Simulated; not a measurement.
# Property card for NiCl₂

These are results of DFT r2SCAN, scalar-relativistic, plane waves, PAW, not measurements.

Cutoff 500 eV; k points 10×10×6 on the computed 3-atom cell (Γ-centred); Gaussian smearing, width 0.02 eV; collinear spin from starting moments 1.75 0.19 0.19 μB.

The structure is relaxed at this level of theory with its symmetry kept. Whether it is the stable form of this composition wasn't checked.

Space group R-3m:H (No. 166). a = 3.469 Å, b = 3.469 Å, c = 18.003 Å, α = 90.00°, β = 90.00°, γ = 120.00°
| atom | site | symmetry | x | y | z |
| --- | --- | --- | --- | --- | --- |
| Ni | 3a | -3m | 0.0000 | 0.0000 | 0.0000 |
| Cl | 6c | 3m | 0.3333 | 0.6667 | 0.9269 |

- Space group: R-3m (No. 166)
- Volume per atom: 20.85 Å³
- Formation energy from the elements' standard states (uncorrected): -1.073 eV/atom
- Generalised Kohn–Sham band gap: 2.27 eV, indirect from T to (0.000, 0.229, 0.266)
- Löwdin character of the top 1 eV of the valence band: Ni 3d 63 %, Cl 3p 36 %
- Löwdin character of the lowest 1 eV of the conduction band: Ni 3d 76 %, Cl 3p 22 %
- Electron masses at the edge by Cartesian direction of the computed cell, whose vectors are (3.004, -1.735, 0.002), (3.004, 1.735, 0.002), (-2.008, 0.000, 6.000) Å (m_e; degenerate bands sorted by energy; no spin-orbit coupling): x: 1.4; y: 1.2; z: 2.7
- Hole masses at the edge by Cartesian direction of the computed cell, whose vectors are (3.004, -1.735, 0.002), (3.004, 1.735, 0.002), (-2.008, 0.000, 6.000) Å (m_e; degenerate bands sorted by energy; no spin-orbit coupling): x: 1.9, 0.53; y: 2.3, 0.51; z: 11, 12
- Bader charges (e): Ni (1 in the cell) 1.12, Cl (2 in the cell) -0.56
- Total moment: 2.00 μB per cell
- Site moments (μB; atoms counted from 1 over the whole cell): Ni (atom 1) 1.60, Cl (atom 2) 0.17, Cl (atom 3) 0.17

The state reached may not be the lowest one. Each cell of NiCl2 holds layers, and where no dispersion correction was added their binding is poorly described.

Only this magnetic start was tried.

Cost: 3 runs of about 4.7 core-minutes in all, on Arm Neoverse V2 (shared hosts).